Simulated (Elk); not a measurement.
**NaI under changes of volume**

One of the cells (34.577 Å³/atom); the others are scaled copies at fixed shape and fractional positions:

```xyz
2
Lattice="0.0000 3.2578 3.2578 3.2578 0.0000 3.2578 3.2578 3.2578 0.0000" Properties=species:S:1:pos:R:3 pbc="T T T"
I     3.2578    3.2578    3.2578
Na    0.0000    0.0000    0.0000
```

- Program: Elk 11.2.3 (patched build)
- Functional: PBE
- Potentials or basis: APW+lo converged
- rgkmax: 10
- k mesh: 7 × 7 × 7
- Occupations: fermi-dirac, width 0.05 eV
- Spin: no spin polarisation

```tsv
volume (Å³/atom)	energy over the lowest point (meV/atom)	gap on the mesh (eV)
31.865	13.95	3.82
32.543	7.92	3.75
33.221	?	?
34.577	0.00	3.59
35.255	0.14	3.54
35.933	1.49	3.49
```

Question: What does the run at 33.221 Å³/atom give?

Answer: Energy over the lowest point 3.70 meV/atom; gap on the mesh 3.70 eV.

Worked out: A Birch-Murnaghan fit of order 3 (a polynomial in V^(-2/3)) to the other rows has its minimum at 34.82 Å³/atom with B0 = V·E''(V) = 15.2 GPa and B' = 4.6. It gives 3.71 meV/atom at 33.221 Å³/atom, against the run's 3.70. A straight line through the other rows of the gap, of slope -2.71 eV per unit of ln V (its deformation potential), gives 3.70 eV, against the run's 3.70.

Energies are extrapolated to zero smearing.

Caveats: spin-orbit coupling is left out, which moves the levels of the heavy elements; some core charge leaks from the spheres.

Time and hardware: 6 timed runs behind this (PBE equation of state; inputs of 2 atoms) took 39 to 47 s of wall time each (median 41 s), on 4 threads of Arm Neoverse N1. Launch command: `OMP_NUM_THREADS=4 elk`. The hosts were shared, so the times are rough.
